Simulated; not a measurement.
**BaFeO3 under changes of volume**

One of the cells (12.993 Å³/atom); the others are scaled copies at fixed shape and fractional positions:

```
CELL_PARAMETERS angstrom
4.02000 0.00000 0.00000
0.00000 4.02000 0.00000
0.00000 0.00000 4.02000
ATOMIC_POSITIONS crystal
Ba 0.00000 0.00000 0.00000
Fe 0.50000 0.50000 0.50000
O 0.50000 0.00000 0.50000
O 0.00000 0.50000 0.50000
O 0.50000 0.50000 0.00000
```

| Item | Value |
| --- | --- |
| Program | unnamed code |
| Functional | PBEsol |
| Potentials or basis | all-electron LAPW, scalar-relativistic |
| Cutoff | 406 eV (chosen from the basis error) |
| Basis error allowed | 0.001 eV/atom |
| k mesh | 7 × 7 × 7 |
| Occupations | fermi-dirac, width 0.05 eV |
| Spin | collinear spin, ferromagnetic start |
| Starting moments | [0.0, 3.0, 0.0, 0.0, 0.0] μB |

```csv
volume (Å³/atom),energy over the lowest point (meV/atom),pressure (GPa),moment (μB per cell)
12.213,0.00,-4.8,3.81
12.473,10.02,-7.6,3.83
12.733,24.31,-10.1,3.85
12.993,42.41,-12.3,3.86
13.253,63.92,-14.2,3.87
13.513,88.47,-15.9,3.88
13.773,?,?,?
```

Question: What does the run at 13.773 Å³/atom give?

Answer: Energy over the lowest point 115.67 meV/atom; pressure -17.4 GPa; moment 3.90 μB per cell.

Worked out: A Birch-Murnaghan fit of order 3 (a polynomial in V^(-2/3)) to the other rows has no minimum within the range. It gives 115.74 meV/atom at 13.773 Å³/atom, against the run's 115.67, and -dE/dV = -17.6 GPa, against -17.4. A straight line through the other rows of the moment, of slope 0.0527 μB per Å³/atom, extrapolates to 3.90 μB, against the run's 3.90.

Energies are extrapolated to zero smearing.

Caveats: a cell with one magnetic atom can't hold antiferromagnetic order, which such compounds often take.

Time and hardware: 7 timed runs behind this (PBEsol single point; inputs of 5 atoms) took 20 to 22 s of wall time each (median 21 s), on 4 threads of Arm Neoverse V1. Launch command: `dft run input.yaml --threads 4 --pin off --max-ram 14336MiB --backend cpu --events-out ev --progress --plain --runs-dir out`. The hosts were shared, and the program was a development build.
